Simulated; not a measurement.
CuO: band structure with PBE+U

Crystal: CuO.

```
Cu O
1.0
     2.34465   -1.71340    0.00000
     2.34465    1.71340    0.00000
    -0.86055    0.00000    5.05944
Cu O
2 2
Direct
  0.00320 0.49680 0.00000
  0.49680 0.00320 0.50000
  0.57140 0.40560 0.25370
  0.40560 0.57140 0.75370
```

```
Program                             : unnamed code
Task                                : band structure
Functional                          : PBE
Potentials or basis                 : built-in PAW
Cutoff                              : 420 eV (not typed: the program's choice for these potentials)
k mesh                              : 10 × 10 × 5
Occupations                         : fermi-dirac, width 0.05 eV
Spin                                : no spin polarisation
Hubbard terms                       : Cu d U = 1 eV
Path                                : [["G", "Y", "F", "L", "I"], ["I1", "Z", "F1"], ["Y", "X1"], ["X", "G", "N"], ["M", "G"]]
Points for each segment of the path : 14
Hubbard projectors                  : ortho-atomic (the default)
Double counting                     : fll (the default)
```

- Pressure: 6.1 GPa
- Largest force: 0.775 eV/Å
- Band gap on the k mesh: none (metal or under the smearing width)

Forces in eV/Å, atoms in the order of the input:
```
Cu  -0.642  0.355  0.251
Cu  -0.642 -0.355  0.251
O    0.642  0.283 -0.251
O    0.642 -0.283 -0.251
```

Stress tensor (GPa, compression positive):
```
 5.98  0.00 -1.83
 0.00  6.85  0.00
-1.83  0.00  5.43
```

Levels at the corners of the path, in eV from the Fermi level:
```
point  band 23  band 24  band 25  band 26  band 27  band 28
    Γ    -2.33    -1.84     0.22     0.93     1.74     6.12
    Y    -1.73    -1.40    -0.74     1.08     3.46     7.14
    F    -1.51    -1.44    -0.70     0.20     4.35     6.24
    L    -1.46    -1.46    -0.41    -0.41     5.32     5.32
    I    -1.66    -1.66    -0.29    -0.29     5.94     5.94
   I1    -1.66    -1.66    -0.29    -0.29     5.94     5.94
    Z    -1.59    -1.59     0.27     0.27     3.97     3.97
   F1    -1.51    -1.44    -0.70     0.20     4.35     6.24
    Y    -1.73    -1.40    -0.74     1.08     3.46     7.14
   X1    -1.53    -1.46    -1.37     0.91     4.96     7.28
    X    -1.53    -1.46    -1.37     0.91     4.96     7.28
    Γ    -2.33    -1.84     0.22     0.93     1.74     6.12
    N    -1.63    -1.55    -0.02     0.31     4.98     6.38
    M    -1.91    -1.79    -0.12     0.74     5.21     6.59
    Γ    -2.33    -1.84     0.22     0.93     1.74     6.12
```

Eigenvalues of the final occupation matrices:
| site | spin | trace | eigenvalues |
| --- | --- | --- | --- |
| site 1 | 1 | 4.72 | 0.77 0.97 0.99 0.99 1.00 |
| site 2 | 1 | 4.72 | 0.77 0.97 0.99 0.99 1.00 |

Run time: 20 s on 2 threads of Arm Neoverse V1, with other jobs on the host, peak memory 0.48 GiB.

Caveat: the pressure holds a Pulay correction of +0.7 GPa for the finite cutoff; the run has no spin polarisation; U without spin polarisation on a metal has little footing.
